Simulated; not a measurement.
Wanted: the native input for a run.

```yaml
Task: electrostatic potential
Functional: PBE
Potentials_or_basis: built-in PAW
Cutoff: "420 eV (not typed: the program's choice for these potentials)"
k_mesh: 7 × 7 × 1
Occupations: fermi-dirac, width 0.05 eV
Spin: no spin polarisation
Boundary_along_the_surface_normal: images
Miller: "[0, 0, 1]"
Bulk_formula: Hg2TeSe
```

Slab: Hg2TeSe, a slab with vacuum.

```xyz
8
Lattice="4.5212 0.0000 0.0000 -2.2606 3.9154 0.0000 0.0000 0.0000 26.8992" Properties=species:S:1:pos:R:3 pbc="T T T"
Te    0.0000    2.6103    7.5000
Hg    2.2606    1.3051    8.5334
Se    2.2606    1.3051   11.2085
Hg    0.0000    0.0000   12.0287
Te    0.0000    0.0000   14.8705
Hg    0.0000    2.6103   15.9039
Se    0.0000    2.6103   18.5790
Hg    2.2606    1.3051   19.3992
```

The cell isn't the ideal one: the (0 0 1) slab of Hg2TeSe, cut from the database cell, not relaxed.

One way to write it, as run:

input.yaml

```yaml
crystal:
  lattice:
    - [4.5211656515, 0.0, 0.0]
    - [-2.2605828258, 3.915444309, 0.0]
    - [0.0, 0.0, 26.8992444939]
  atoms:
    - { symbol: Te, position: [0.3333333333, 0.6666666667, 0.2788182397] }
    - { symbol: Hg, position: [0.6666666667, 0.3333333333, 0.3172368506] }
    - { symbol: Se, position: [0.6666666667, 0.3333333333, 0.4166841617] }
    - { symbol: Hg, position: [0.0, 0.0, 0.4471772299] }
    - { symbol: Te, position: [0.0, 0.0, 0.5528227701] }
    - { symbol: Hg, position: [0.3333333333, 0.6666666667, 0.591241381] }
    - { symbol: Se, position: [0.3333333333, 0.6666666667, 0.6906886921] }
    - { symbol: Hg, position: [0.6666666666, 0.3333333333, 0.7211817603] }
hamiltonian:
  xc: pbe
  pseudopotentials: { kind: paw }
kpoints:
  mp_grid: { grid: [7, 7, 1] }
scf:
  occupations: { method: fermi_dirac, width: 0.05 }
output:
  forces: true
  eigenvalues: true
  write_density: true
  write_potential: true
  elf: true
  volumetric_format: npy
```

Potentials or basis: built-in PAW.

Run with:

```sh
$ dft run input.yaml --threads 4 --pin off --max-ram 11264MiB --backend cpu --events-out ev --progress --plain --runs-dir out
```

It gave:

```json
{
 "Largest force": "0.964 eV/Å",
 "Band gap on the k mesh": "none (metal or under the smearing width)"
}
```

Run time: 13 s on 4 threads of Arm Neoverse V2 (shared host), peak memory 1.2 GiB.
